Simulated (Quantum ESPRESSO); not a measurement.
**YSb under changes of volume**

One of the cells (29.647 Å³/atom); the others are scaled copies at fixed shape and fractional positions:

```
Sb Y
1.0
     0.00000    3.09500    3.09500
     3.09500    0.00000    3.09500
     3.09500    3.09500    0.00000
Sb Y
1 1
Direct
  0.00000 0.00000 0.00000
  0.50000 0.50000 0.50000
```

| Quantity | Value |
| --- | --- |
| Program | Quantum ESPRESSO 7.5 |
| Functional | r2SCAN |
| Potentials or basis | SG15 PBE 1.2 |
| Cutoff | 952 eV |
| Density cutoff | 3810 eV |
| k mesh | 6 × 6 × 6 |
| Occupations | fermi-dirac, width 0.05 eV |
| Spin | no spin polarisation |

```csv
volume (Å³/atom),energy over the lowest point (meV/atom),pressure (GPa)
27.868,16.38,3.8
28.461,5.32,2.2
29.054,?,?
29.647,0.00,-0.7
30.240,4.66,-1.9
30.833,13.59,-3.0
31.426,26.37,-4.0
```

Problem. What does the run at 29.054 Å³/atom give?

Solution. Energy over the lowest point 0.05 meV/atom; pressure 0.7 GPa.

Worked out: A Birch-Murnaghan fit of order 3 (a polynomial in V^(-2/3)) to the other rows has its minimum at 29.35 Å³/atom with B0 = V·E''(V) = 66 GPa and B' = 4.0. It gives 0.05 meV/atom at 29.054 Å³/atom, against the run's 0.05, and -dE/dV = 0.7 GPa, against 0.7.

Energies are extrapolated to zero smearing.

Caveats: the potentials were made for another functional, which shifts forces and pressure.

Run times: 7 timed runs behind this (r2SCAN single point; inputs of 2 atoms) took 4.4 to 5.4 min of wall time each (median 4.7 min), on 2 MPI ranks of Arm Neoverse V1. Launch command: `OMP_NUM_THREADS=1 mpirun -n 2 pw.x -nk 2 -in pw.in > pw.out`. The hosts were shared, so the times are rough.
